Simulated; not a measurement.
CdTe, DFT, PBEsol, PAW with the program's default frozen-core files, scalar-relativistic, run on 2 threads of Arm Neoverse V1 on a shared host.

The cell is the one relaxed in the Materials Project (mp-1492), not relaxed further here; entries there can be hypothetical. The listed cell was then made from it by scaling, straining or moving an atom.

Command: `dft run input.yaml --threads 2 --pin off --max-ram 8192MiB --backend cpu --events-out ev --progress --plain --runs-dir out`

```yaml
crystal:
  lattice:
    - [4.6246684451, -0.0462466844, -0.0462466844]
    - [-2.3523850261, 4.0282036998, -0.0169274614]
    - [-0.10499976, -0.10499976, 10.499976]
  atoms:
    - { symbol: Cd, position: [0.0, 0.493627, 0.6666666667] }
    - { symbol: Cd, position: [0.506373, 0.506373, 0.0] }
    - { symbol: Cd, position: [0.493627, 0.0, 0.3333333333] }
    - { symbol: Te, position: [0.0, 0.497123, 0.1666666667] }
    - { symbol: Te, position: [0.502877, 0.502877, 0.5] }
    - { symbol: Te, position: [0.497123, 0.0, 0.8333333333] }
kpoints:
  mp_grid: { grid: [9, 9, 4] }
scf:
  occupations: { method: fermi_dirac, width: 0.03 }
hamiltonian:
  xc: pbesol
  pseudopotentials: { kind: paw }
output:
  forces: true
  stress: true
  eigenvalues: true
  efg: { contact_densities: true }
  write_density: true
  write_potential: true
  elf: true
  volumetric_format: npy
```

Question: How large is the problem that the program sets up?

Answer: 163 irreducible k-points, 3817 plane waves at Γ, 65 bands.

Question: Estimate the wall time and the peak memory.

Answer: 2 min of wall time for 7 SCF iterations, with a peak of 1.4 GiB. Times on shared machines scatter by tens of per cent.

Question: And the same cell and mesh by all-electron PAW (datasets made for this crystal), asked for forces, stress, eigenvalues, efg, on the same hardware?

Answer: 2.1 min, peak memory 2.7 GiB.
